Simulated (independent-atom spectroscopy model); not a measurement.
Simulated without chemical shifts from Dirac-Slater cross sections, dipole angular factors and TPP-2M paths; analyser transmission is flat. The TPP-2M gap parameter is set to 0, which shortens the paths if the solid is an insulator. Listed are full shells bound by more than 14 eV, with kinetic energy above 150 eV and area above 1 % of the strongest (a doublet is listed only if both partners pass the cuts on binding and kinetic energy, and then whole if its stronger partner passes 1 %); Auger lines and the 2s levels of N, O and F are left out, and shallow levels are bands in real solids. Conditions: photon energy 1253.6 eV, 45° between source and analyser; density 3.021 g/cm³.

Question: Which composition gives this spectrum?

```
binding energy (eV)  relative intensity
               49.3                 5.5
               88.6                 6.7
              162.5                15.5
              163.6                 7.9
              230.9                14.6
              532.0               100.0
```

In this model the signal per atom, relative to the largest, is 0.267 for the peak at 88.6, 0.619 for the peak at 162.5, 1.00 for the peak at 532.0.

A. MgSO₃
B. MgSO₄
C. Mg₂S₂O₅
D. MgS₂O₇

Answer: B. Assignments: 49.3 Mg 2p, 88.6 Mg 2s, 162.5 S 2p3/2, 163.6 S 2p1/2, 230.9 S 2s, 532.0 O 1s. Intensity over signal per atom gives Mg 6.7/0.267 ≈ 25, S 15.5/0.619 ≈ 25, O 100.0/1.00 ≈ 100, in the ratio 1 : 1 : 4.
